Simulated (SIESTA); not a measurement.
# GaAs under changes of volume

One of the cells (19.367 Å³/atom); the others are scaled copies at fixed shape and fractional positions:

```
As Ga
1.0
    -2.47805    2.63170    1.48483
     2.47805   -2.63170    1.48483
     2.47805    2.63170   -1.48483
As Ga
1 1
Direct
  0.95242 0.95242 0.00000
  0.60206 0.10206 0.50000
```

Measurements of this composition are mostly on another form, of space group No. 216.

- Program: SIESTA 5.4.2
- Functional: LDA
- Potentials or basis: PseudoDojo 0.4 standard (LDA files)
- Basis: DZP (energy shift 0.003 Ry; two zetas on semicore shells)
- Grid cutoff: 800 Ry
- Energy shift: 0.003 Ry
- k mesh: 10 × 10 × 10
- Occupations: fermi-dirac, width 0.05 eV
- Spin: no spin polarisation

```tsv
volume (Å³/atom)	energy over the lowest point (meV/atom)	pressure (GPa)	largest force (eV/Å)
18.205	0.00	-0.2	0.035
18.592	2.47	-1.8	0.038
18.979	8.52	-3.2	0.039
19.367	?	?	?
19.754	29.85	-5.5	0.041
20.141	44.42	-6.5	0.039
20.529	61.19	-7.3	0.039
```

Problem. What does the run at 19.367 Å³/atom give?

Solution. Energy over the lowest point 17.76 meV/atom; pressure -4.4 GPa; largest force 0.040 eV/Å.

Worked out: A Birch-Murnaghan fit of order 3 (a polynomial in V^(-2/3)) to the other rows has its minimum at 18.16 Å³/atom, just outside them, with B0 = V·E''(V) = 80 GPa and B' = 4.8 at fixed shape and positions, which overstates the stiffness. It gives 17.79 meV/atom at 19.367 Å³/atom, against the run's 17.76, and -dE/dV = -4.4 GPa, against -4.4.

Energies are extrapolated to zero smearing.

Caveats: the basis of atomic orbitals isn't converged, which shifts pressures, moduli and gaps.

Timing: 7 timed runs behind this (LDA single point; inputs of 2 atoms) took 3.8 to 4.9 min of wall time each (median 4.6 min), on one thread of Intel Xeon Platinum 8175M (Skylake/Cascade Lake). Launch command of the longest: `siesta GaAs.fdf > GaAs.out 2>&1`. The hosts were shared with other jobs, which can slow a run.
